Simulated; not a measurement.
## RbNbO3: computed properties

All numbers below come from an electronic-structure code, DFT r2SCAN, scalar-relativistic, plane waves, PAW.

Cutoff 500 eV; k points 8×8×8 on the computed 5-atom cell (Γ-centred); Gaussian smearing, width 0.02 eV; no spin polarisation.

The structure is relaxed at this level of theory with its symmetry kept. Whether it is the stable form of this composition wasn't checked.

```
Rb Nb O
1.0
     4.04034    0.00000    0.00000
     0.00000    4.04034    0.00000
     0.00000    0.00000    4.04034
Rb Nb O
1 1 3
Direct
  0.50000 0.50000 0.50000
  0.00000 0.00000 0.00000
  0.50000 0.00000 0.00000
  0.00000 0.50000 0.00000
  0.00000 0.00000 0.50000
```

Problem. Formation energy from the elements' standard states (uncorrected)?

Solution. -2.676 eV/atom.

Problem. Generalised Kohn–Sham band gap?

Solution. 1.86 eV, indirect from R to Γ.

Problem. Löwdin character of the top 1 eV of the valence band?

Solution. O 2p 96 %.

Problem. Löwdin character of the lowest 1 eV of the conduction band?

Solution. Nb 4d 87 %, O 2p 11 %.

Problem. Electron masses at the edge by Cartesian direction of the standard setting (m_e; degenerate bands sorted by energy; no spin-orbit coupling)?

Solution. x: 8.5, 0.28, 0.28; y: 8.5, 0.28, 0.28; z: 8.5, 0.28, 0.28.

Problem. Hole masses at the edge by Cartesian direction of the standard setting (m_e; degenerate bands sorted by energy; no spin-orbit coupling)?

Solution. x: 24, 0.99, 0.99; y: 24, 0.99, 0.99; z: 24, 0.99, 0.99.

Problem. Bulk modulus?

Solution. 191 GPa.

Problem. Its pressure derivative?

Solution. 4.5.

Problem. Bader charges (e)?

Solution. Rb (1 in the cell) 0.83, Nb (1 in the cell) 2.86, O (3 in the cell) -1.23.

Symmetry holds off the tilts and polar distortions that many cubic perovskites undergo.

Run times: 10 of the runs behind this took 7.7 to 58 s of wall time each (median 8.8 s), on one thread (processor not recorded). For example: r2SCAN single point (5 runs), 7.7 to 58 s each; r2SCAN cell relaxation, 39 s. Each time covers all that its run computed. The program was a development build.
